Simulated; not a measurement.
Input and command of a plane-wave DFT calculation:

```yaml
crystal:
  lattice:
    - [4.0539788916, 0.0, 0.0]
    - [0.0, 4.0539788916, 0.0]
    - [0.0, 0.0, 5.8760346167]
  atoms:
    - { symbol: Li, position: [0.0, 0.0, 0.5] }
    - { symbol: Li, position: [0.5, 0.5, 0.5] }
    - { symbol: Mn, position: [0.0, 0.0, 0.0], spin: 4.0 }
    - { symbol: Mn, position: [0.5, 0.5, 0.0], spin: 4.0 }
    - { symbol: As, position: [0.0, 0.5, 0.758] }
    - { symbol: As, position: [0.5, 0.0, 0.242] }
basis:
  ecutwfc: 420
kpoints:
  mp_grid: { grid: [8, 8, 6] }
hamiltonian:
  xc: pbe
scf:
  occupations: { method: gaussian, width: 0.1 }
  lower_state_search: "off"
output:
  forces: true
  stress: true
  eigenvalues: true
  populations: true
magnetization:
  spin_polarized: true
```

```bash
dft run input.yaml --threads 1 --pin off --max-ram 2560MiB --backend cpu --events-out ev --progress --plain --runs-dir out
```

Processor: Intel(R) Xeon(R) CPU @ 2.60GHz (Ice Lake), 1 thread, on a host shared with other jobs.

Task: How long does it run, and how much memory does it take?

Result: About 37 s on 1 thread of Intel(R) Xeon(R) CPU @ 2.60GHz (Ice Lake), on a shared host, peak memory 0.68 GiB. It solves 45 bands at 60 k points (the mesh reduced by symmetry) with about 1875 plane waves, in 14 SCF iterations.
